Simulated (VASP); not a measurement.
# AlNi (C2/m) in VASP: a series of runs

The runs below take AlNi through equation of state, relaxation of cell and atoms, density of states, with PBE+TS, revPBE+D4+U, PBE+rVV10+U.

All numbers are computed with VASP 6.6.1; they aren't measurements. Logs are shortened: lines on timing, memory, paths and dates and some standing lists are left out, and cuts for length are marked.

## (1) The crystal as given

Symmetry: C2/m, No. 12, monoclinic system. The conventional cell has a = 4.601 Å, b = 2.789 Å, c = 4.111 Å, α = 90.00°, β = 109.27°, γ = 90.00°. Ni (site symmetry 2/m) is surrounded by 6 Al at 2.48 to 2.53 Å and 6 Ni at 2.69 to 2.79 Å. Al (site symmetry 2/m) has 6 Ni at 2.48 to 2.53 Å and 6 Al at 2.69 to 2.79 Å as nearest neighbours.

The cell comes from a database or a generator and needn't be the stable form of this composition.

## (2) Equation of state, PBE+TS, non-collinear spin, program default start (atoms moved at random, drawn with an rms of 0.05 Å)

Input file run.py:

```python
from ase.calculators.vasp import Vasp
from ase.eos import EquationOfState
from ase.io import Trajectory
from ase.io import read
from ase.units import GPa

atoms = read('POSCAR')
calc = Vasp(
    directory='calc',
    xc='pbe',
    pp='PBE',
    setups='recommended',
    prec='Accurate',
    encut=600,
    ediff=1e-06,
    ismear=-1,
    sigma=0.05,
    lreal=False,
    lasph=True,
    nelm=100,
    algo='Fast',
    isif=2,
    lwave=False,
    lcharg=False,
    lnoncollinear=True,
    lorbit=11,
    lmaxmix=4,
    ivdw=2,
    kpts=[6, 6, 4],
    gamma=True,
)
atoms.calc = calc
cell = atoms.cell.copy()
volumes, energies = [], []
traj = Trajectory('eos.traj', 'w')
for x in [0.94, 0.96, 0.98, 1.0, 1.02, 1.04, 1.06]:
    atoms.set_cell(cell * x ** (1 / 3), scale_atoms=True)
    volumes.append(atoms.get_volume())
    energies.append(atoms.get_potential_energy())
    traj.write(atoms)
    print(f'{x:5.2f} {volumes[-1]:12.5f} {energies[-1]:14.6f}')

v0, e0, B = EquationOfState(volumes, energies, eos='murnaghan').fit()
print(f'V0 = {v0:.4f} A^3, E0 = {e0:.6f} eV, B = {B / GPa:.2f} GPa')
```

Input file POSCAR:

```
AlNi
1.0
    2.3006810000     -1.3946800000      0.0000000000
    2.3006810000      1.3946800000      0.0000000000
   -1.3564510000      0.0000000000      3.8808380000
Ni Al
1 1
Direct
    0.5053180000      0.4911590000      0.5002690000
   -0.0016030000      0.0045930000      0.0109340000
```

Potentials or basis: VASP PAW PBE potentials, release 64 (Ni, Al).

Launch:

```
python run.py
```

The log of the run:

```text
0.94     23.41070     -11.604910
 0.96     23.90880     -11.598472
 0.98     24.40690     -11.581556
 1.00     24.90500     -11.555409
 1.02     25.40310     -11.521137
 1.04     25.90120     -11.479718
 1.06     26.39930     -11.432006
<dir> UserWarning: The minimum volume of your fit is not in your volumes.  You may not have a minimum in your dataset!
  warnings.warn(
V0 = 23.3824 A^3, E0 = -11.604924 eV, B = 182.53 GPa
```

OUTCAR:

```text
ENCUT = 600.000000
   EDIFF = 1.00e-06
   GGA = PE
   PREC = Accurate
   ISIF = 2
   ISMEAR = -1
   LORBIT = 11
   NELM = 100
   IVDW = 2
   LASPH = .TRUE.
   LNONCOLLINEAR = .TRUE.
   LREAL = .FALSE.
  IVDW =   2

 ion  position               nearest neighbor table
   1  0.505  0.491  0.500-   2 2.48   2 2.52   2 2.55   2 2.55   2 2.58   2 2.61
   2  0.998  0.005  0.011-   1 2.48   1 2.52   1 2.55   1 2.55   1 2.58   1 2.61

  LATTYP: Found a base centered monoclinic cell.
 ALAT       =     4.6916076958
 B/A-ratio  =     0.6062031199
 C/A-ratio  =     0.8934454424
 COS(beta)  =    -0.3299511685

  Lattice vectors:

 A1 = (   2.3458038479,  -1.4220336112,   0.0000000000)
 A2 = (   2.3458038479,   1.4220336112,   0.0000000000)
 A3 = (  -1.3830548326,   0.0000000000,   3.9569521865)

Analysis of symmetry for initial positions (statically):
=====================================================================
 Subroutine PRICEL returns:
 Original cell was already a primitive cell.

 Routine SETGRP: Setting up the symmetry group for a
 base centered monoclinic supercell.

 Subroutine GETGRP returns: Found  1 space group operations
 (whereof  1 operations were pure point group operations)
 out of a pool of  4 trial point group operations.

The static configuration has the point symmetry C_1 .

Analysis of symmetry for dynamics (positions and initial velocities):
=====================================================================
 Subroutine PRICEL returns:
 Original cell was already a primitive cell.

 Routine SETGRP: Setting up the symmetry group for a
 base centered monoclinic supercell.

 Subroutine GETGRP returns: Found  1 space group operations
 (whereof  1 operations were pure point group operations)
 out of a pool of  4 trial point group operations.

The dynamic configuration has the point symmetry C_1 .

Analysis of structural, dynamic, and magnetic symmetry:
=====================================================================
 Subroutine PRICEL returns:
 Original cell was already a primitive cell.

 Routine SETGRP: Setting up the symmetry group for a
 base centered monoclinic supercell.

 Subroutine GETGRP returns: Found  1 space group operations
 (whereof  1 operations were pure point group operations)
 out of a pool of  4 trial point group operations.

The overall configuration has the point symmetry C_1 .

 Subroutine INISYM returns: Found  1 space group operations
 (whereof  1 operations are pure point group operations),
 and found     1 'primitive' translations

----------------------------------------------------------------------------------------

                                     Primitive cell

  volume of cell :      26.3993

  direct lattice vectors                    reciprocal lattice vectors
     2.345803848 -1.422033611  0.000000000     0.213146551 -0.351609129  0.074500109
     2.345803848  1.422033611  0.000000000     0.213146551  0.351609129  0.074500109
    -1.383054833  0.000000000  3.956952187     0.000000000  0.000000000  0.252719758

  length of vectors
     2.743168840  2.743168840  4.191695513     0.417864450  0.417864450  0.252719758

  position of ions in fractional coordinates (direct lattice)
     0.505318000  0.491159000  0.500269000
     0.998397000  0.004593000  0.010934000

  ion indices of the primitive-cell ions
[... 84 lines left out ...]
   TEBEG  =    0.0;   TEEND  =   0.0 temperature during run
   PSTRESS=    0.0 pullay stress
   NELECT =      13.0000    total number of electrons
   NUPDOWN=      -1.0000    fix difference up-down
   EMIN   =  10.00;   EMAX   =-10.00  energy-range for DOS
   EFERMI =   0.00;   METHOD = LEGACY
   ISMEAR =    -1;   SIGMA  =   0.05  broadening in eV -4-tet -1-fermi 0-gaus
   EFERMI_NEDOS =   21; number of points for ismear=-14 and -15
   IALGO  =     68    algorithm
   IMIX   =      4    mixing-type and parameters
     AMIX     =   0.40;   BMIX     =  1.00
     AMIX_MAG =   1.60;   BMIX_MAG =  1.00
  volume/ion in A,a.u.               =      13.20        89.08
  Fermi-wavevector in a.u.,A,eV,Ry     =   1.292782  2.443003 22.739203  1.671284
  Thomas-Fermi vector in A             =   2.424468
   LORBIT       =     11    0 simple, 1 ext, 2 COOP (PROOUT), +10 PAW based schemes
   GGA     = PE    functional components
   LHFCALC =     F    Hartree Fock is set to
   AEXX    =    0.0000 exact exchange contribution
   IVDW    =     2    specifies the selected vdW correction
   LEPSILON=     F    determine dielectric tensor
   LRPA    =     F    only Hartree local field effects (RPA)
 RMM-DIIS sequential band-by-band and
  energy-cutoff  :      600.00
  volume of cell :       26.40
 maximum number of plane-waves:      1798
 NGX is ok and might be reduce to    24

 number of electron      12.9999999 magnetization       0.0008751      0.0007615      0.0008177

 number of electron      12.9999999 magnetization      -0.0000280     -0.0000332     -0.0000309

 Free energy of the ion-electron system (eV)
  ---------------------------------------------------
  ext. energy  EPLUGINS =         0.00000000
  ---------------------------------------------------
  free energy    TOTEN  =       -10.00994304 eV

  energy without entropy =      -10.00211833  energy(sigma->0) =      -10.00603069

 E-fermi :   8.6638     XC(G=0): -11.5767

 val. band max:        8.6586249472   @ k =   0.3333  -0.1667   0.5000
 cond. band min:       8.7674898281   @ k =   0.5000  -0.3333  -0.2500
 fundamental gap:      0.1088648809
 Fermi energy:         8.6637534260

 k-point     1 :       0.0000    0.0000    0.0000
  band No.  band energies     occupation
      1      -1.8311      1.00000
      2      -1.8310      1.00000
      3       5.2636      1.00000
      4       5.2636      1.00000
      5       6.8872      1.00000
      6       6.8873      1.00000
[... 589 lines left out ...]
     21      15.4289      0.00000
     22      15.4289      0.00000

 [... further k-points ...]

------------------------ aborting loop because EDIFF is reached ----------------------------------------

  Hirshfeld charges:
            ion         q(e)
   ------------------------------
      1     Ni       0.03310405
      2     Al      -0.03310405

  Tkatchenko/Scheffler method for vdW energy calculation

  Number of pair interactions contributing to vdW energy:   59614

  Edisp (eV):   -1.42597

  FORCE on cell =-STRESS in cart. coord.  units (eV):
  Direction    XX          YY          ZZ          XY          YZ          ZX
  --------------------------------------------------------------------------------------
  -------------------------------------------------------------------------------------
  Total      -2.80067    -2.89268    -2.39733    -0.01192     0.01871    -0.07415
  in kB    -169.97297  -175.55744  -145.49407    -0.72372     1.13553    -4.49989
  external pressure =     -163.67 kB  Pullay stress =        0.00 kB

 VOLUME and BASIS-vectors are now :
 -----------------------------------------------------------------------------
  energy-cutoff  :      600.00
  volume of cell :       26.40
      direct lattice vectors                 reciprocal lattice vectors
     2.345803848 -1.422033611  0.000000000     0.213146551 -0.351609129  0.074500109
     2.345803848  1.422033611  0.000000000     0.213146551  0.351609129  0.074500109
    -1.383054833  0.000000000  3.956952187     0.000000000  0.000000000  0.252719758

 POSITION                                       TOTAL-FORCE (eV/Angst)
 -----------------------------------------------------------------------------------
      1.64564     -0.02013      1.97954        -0.005642      0.072027      0.272694
      2.33770     -1.41322      0.04327         0.005642     -0.072027     -0.272694
 -----------------------------------------------------------------------------------
    total drift:                                0.000035     -0.000132      0.000116

  FREE ENERGIE OF THE ION-ELECTRON SYSTEM (eV)
  ---------------------------------------------------
  free  energy   TOTEN  =       -11.4359179215 eV

  energy  without entropy=      -11.4280932152  energy(sigma->0) =      -11.43200557

 total charge

# of ion       s       p       d       tot
------------------------------------------
    1        0.432   0.439   8.395   9.265
    2        0.407   0.388   0.000   0.796
--------------------------------------------------
tot          0.839   0.827   8.395  10.061

 magnetization (x)

# of ion       s       p       d       tot
------------------------------------------
    1       -0.000  -0.000   0.000   0.000
    2        0.000   0.000   0.000   0.000
--------------------------------------------------
tot         -0.000  -0.000   0.000   0.000

 magnetization (y)

# of ion       s       p       d       tot
------------------------------------------
    1       -0.000  -0.000   0.000   0.000
    2        0.000   0.000   0.000   0.000
--------------------------------------------------
tot          0.000   0.000   0.000   0.000

 magnetization (z)

# of ion       s       p       d       tot
------------------------------------------
    1       -0.000  -0.000   0.000   0.000
    2        0.000   0.000   0.000   0.000
--------------------------------------------------
tot          0.000  -0.000   0.000   0.000
```

INCAR:

```text
ENCUT = 600.000000
SIGMA = 0.050000
EDIFF = 1.00e-06
ALGO = Fast
GGA = PE
PREC = Accurate
ISIF = 2
ISMEAR = -1
LMAXMIX = 4
LORBIT = 11
NELM = 100
IVDW = 2
LASPH = .TRUE.
LCHARG = .FALSE.
LWAVE = .FALSE.
LNONCOLLINEAR = .TRUE.
LREAL = .FALSE.
```

Wall time 13 min (1 thread of Intel Xeon 6975P-C (Granite Rapids), shared host); peak memory 0.34 GiB.

What came out:

| Item | Value |
| --- | --- |
| Equilibrium volume | 11.69 Å³/atom (rough: see the caveat) |
| Bulk modulus at fixed shape and positions | 181 GPa (rough) |
| Hirshfeld charges | Ni +0.03; Al -0.03 e |

Energy against volume, from the lowest point:
```tsv
volume (Å³/atom)	energy (meV/atom)
11.705	0.00
11.954	3.22
12.203	11.68
12.452	24.75
12.702	41.89
12.951	62.60
13.200	86.45
```

Caveat: the k mesh is coarse (spacing up to 0.45 Å⁻¹), so the values aren't converged; the minimum lies near or beyond the end of the volumes run; the cell was scaled at fixed shape and fractional positions, which overstates the stiffness of a crystal with free parameters, most of all of layers and chains.

## (3) Relaxation of cell and atoms, revPBE+D4+U, collinear spin, ferromagnetic start

This run uses another cell than the first one: it holds 4 atoms, not 2.

Input file INCAR:

```
  ALGO = Fast
  EDIFF = 1E-7
  EDIFFG = -0.005
  ENCUT = 300
  GGA = RE
  IBRION = 2
  ISIF = 3
  ISMEAR = 1
  ISPIN = 2
  IVDW = 13
  LASPH = T
  LCHARG = F
  LDAU = T
  LDAUJ = 0 0
  LDAUL = 2 -1
  LDAUPRINT = 1
  LDAUTYPE = 2
  LDAUU = 3 0
  LMAXMIX = 4
  LORBIT = 11
  LREAL = F
  LWAVE = F
  MAGMOM = 1 1 0 0
  NELM = 100
  NSW = 60
  PREC = Accurate
  SIGMA = 0.2
```

Input file AlNi.cif:

```cif
data_AlNi
_cell_length_a 4.60136200
_cell_length_b 2.78936000
_cell_length_c 4.11106591
_cell_angle_alpha 90.00000000
_cell_angle_beta 109.26581165
_cell_angle_gamma 90.00000000
_space_group_name_H-M_alt 'C2/m'
_space_group_name_Hall '-C 2y'
_space_group_IT_number 12
loop_
_space_group_symop_operation_xyz
'x,y,z'
'-x,-y,-z'
'-x,y,-z'
'x,-y,z'
'x+1/2,y+1/2,z'
'-x+1/2,-y+1/2,-z'
'-x+1/2,y+1/2,-z'
'x+1/2,-y+1/2,z'
loop_
_atom_site_label
_atom_site_type_symbol
_atom_site_symmetry_multiplicity
_atom_site_Wyckoff_symbol
_atom_site_fract_x
_atom_site_fract_y
_atom_site_fract_z
_atom_site_occupancy
Ni1 Ni 2 d 0.5000000000 0.0000000000 0.5000000000 1
Al1 Al 2 a 0.0000000000 0.0000000000 0.0000000000 1
```

Input file KPOINTS:

```
k-points
0
Monkhorst-Pack
  4 7 5
```

Input file POSCAR:

```
Ni Al
 1.0000000000000000
     4.6013620000000000    0.0000000000000000    0.0000000000000000
     0.0000000000000000    2.7893599999999998    0.0000000000000000
    -1.3564510010515902    0.0000000000000000    3.8808380020441806
 Ni  Al 
   2   2
Cartesian
  1.6224554994742049  0.0000000000000000  1.9404190010220903
 -0.6782255005257951  1.3946799999999999  1.9404190010220903
  0.0000000000000000  0.0000000000000000  0.0000000000000000
  2.3006810000000000  1.3946799999999999  0.0000000000000000
```

Potentials or basis: VASP PAW PBE potentials, release 64 (Ni, Al).

Launch:

```
ase convert -i cif -o vasp AlNi.cif POSCAR
cat potpaw_PBE.64/Ni/POTCAR potpaw_PBE.64/Al/POTCAR > POTCAR
mpirun -np 1 vasp_std > vasp.out
```

Run time: 3.7 min. Hardware: 1 thread of Intel Xeon 6975P-C (Granite Rapids), shared host; peak memory 0.16 GiB.

The run converged, but some of its settings lie outside the range that counts as converged (typed here: shifted = yes; ENCUT = 300; k = 4 × 7 × 5), so its numbers aren't taken as properties of the crystal.

What came out:

```yaml
Free_energy: -17.9792 eV
Relaxed_volume: 11.83 Å³/atom
Relaxed_cell: a = 4.643 Å, b = 2.677 Å, c = 4.127 Å, α = 90.00°, β = 112.77°, γ = 90.00°
Space_group_after_relaxing_to_0.05_Å: C2/m (No. 12)
Energy_gained_by_relaxing: 18.9 meV/atom
Ionic_steps: 25
Net_moment: 0.00 μB per cell
Valence_electrons_inside_the_program's_atomic_spheres: Ni 9.52; Al 0.85
Dispersion_energy_per_atom: -0.754 eV
```

Caveat: the k mesh is coarse (spacing up to 0.36 Å⁻¹), so the values aren't converged; the cutoff is under 1.25 times the usual one of these potentials, so pressure, stress and relaxed cells hold a basis-set (Pulay) error; the PAW data sets were made with another functional, which shifts forces and pressure a little; pairwise dispersion overbinds metals, which lowers pressure and volume; the U is typed as a test and isn't derived for this compound.

(Continued in part 2 of 2.)
